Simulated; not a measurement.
An input and the part of its output that reports the observables at the nuclei.

The cell is an entry of the Crystallography Open Database (COD), taken as it stands.

```yaml
crystal:
  lattice:
    - [4.499, 0.0, 0.0]
    - [0.0, 4.499, 0.0]
    - [0.0, 0.0, 3.146]
  atoms:
    - { symbol: Ir, position: [0.0, 0.0, 0.0], spin: 1.0 }
    - { symbol: Ir, position: [0.5, 0.5, 0.5], spin: 1.0 }
    - { symbol: O, position: [0.311, 0.311, 0.0] }
    - { symbol: O, position: [0.189, 0.811, 0.5] }
    - { symbol: O, position: [0.689, 0.689, 0.0] }
    - { symbol: O, position: [0.811, 0.189, 0.5] }
magnetization:
  spin_polarized: true
kpoints:
  mp_grid: { grid: [10, 10, 15] }
scf:
  occupations: { method: fermi_dirac, width: 0.05 }
hamiltonian:
  xc: pbe
  pseudopotentials: { kind: paw }
output:
  forces: true
  stress: true
  populations: true
  efg:
    quadrupole_moments_barn: { Ir: 0.751, O: -0.02558 }
    contact_densities: true
```

```sh
dft run input.yaml --threads 1 --pin off --max-ram 3072MiB --backend cpu --events-out ev --progress --plain --runs-dir out
```

Of the output, the block on the nuclei alone is shown; the set-up, the SCF iterations, energies, forces and stress are cut. One atom of each set with nearly equal values is shown.

```
--- PAW observables at the nuclei: V_zz in 10²¹ V/m², potentials from the cell's mean, atoms counted from 1 ---
  atom   1  Ir V_zz =   -15.662792   η = 0.1342   by run symmetry: allowed   C_q = -284.4222 MHz
            electrostatic potential = -15783.191892 V   contact ρ = 11166037.203439 e/Å³   contact ρ_s (e/Å³): all electrons +0.000060, valence +0.000052
  atom   3  O  V_zz =    -9.614506   η = 0.1952   by run symmetry: allowed   C_q = +5.9468 MHz
            electrostatic potential = -629.775908 V   contact ρ = 2156.711686 e/Å³   contact ρ_s (e/Å³): all electrons -0.000006, valence -0.000007
```

The run took 28 s of wall time (28 s of CPU time) and 0.84 GiB at its peak, on 1 thread of Intel Xeon 6975P-C (Granite Rapids) (x86_64; 16 cores open to the job, memory cap 3.0 GiB, no GPU), a shared host with a load of 0.1 a core.

At this cell the PBE pressure is 8 GPa (principal stresses up to 13 GPa in size), so with PBE the cell would grow if it were relaxed. The entry's cell may itself be off. The largest force is 0.6 eV/Å, so the atoms aren't at the calculated equilibrium and relaxing them would move these values. With no gap above 0.1 eV, as in a metal, the gradients can converge slowly in k. Spin–orbit coupling is left out, which by the program's warning shifts gradients at and beside heavy atoms such as Ir by some per cent, and by up to a factor of two. Semilocal functionals can leave a metal where correlation in the d or f shell opens a gap in the real compound, and that would change the values at and beside Ir. The start moments die out, and the run ends without spin.
